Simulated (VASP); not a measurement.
**InTe: single point with PBE**

The system is InTe.

```
In Te
1.0
     3.61000    0.00000    0.00000
     0.00000    3.61000    0.00000
     0.00000    0.00000    3.61000
In Te
1 1
Direct
  0.00000 0.00000 0.00000
  0.50000 0.50000 0.50000
```

- Program: VASP 6.6.1
- Task: single point
- Functional: PBE
- Potentials or basis: VASP PAW PBE potentials, release 64 (In_d, Te)
- Cutoff: 520 eV
- k mesh: 10 × 10 × 10
- Occupations: fermi-dirac, width 0.03 eV
- Spin: no spin polarisation

| Quantity | Value |
| --- | --- |
| Pressure | 14.1 GPa |
| Band gap on the k mesh | none (metal or under the smearing width) |

Levels at points of the mesh, in eV from the Fermi level:
```csv
k point,band 8,band 9,band 10,band 11,band 12,band 13
"(0.00, 0.00, 0.00)",-1.74,-1.74,-1.74,3.82,3.82,8.85
"(0.50, 0.00, 0.00)",0.08,0.08,1.95,2.49,3.96,3.96
"(0.50, 0.50, 0.00)",-5.69,-4.46,0.65,5.68,5.68,6.28
"(0.50, 0.50, 0.50)",-3.36,-3.36,-2.08,-0.85,-0.85,-0.85
```

It took 24 s on 1 thread of Intel(R) Xeon(R) Platinum 8488C (Sapphire Rapids), on a shared host, peak memory 0.18 GiB.

The run has no spin-orbit coupling, so splittings on Te are missing.
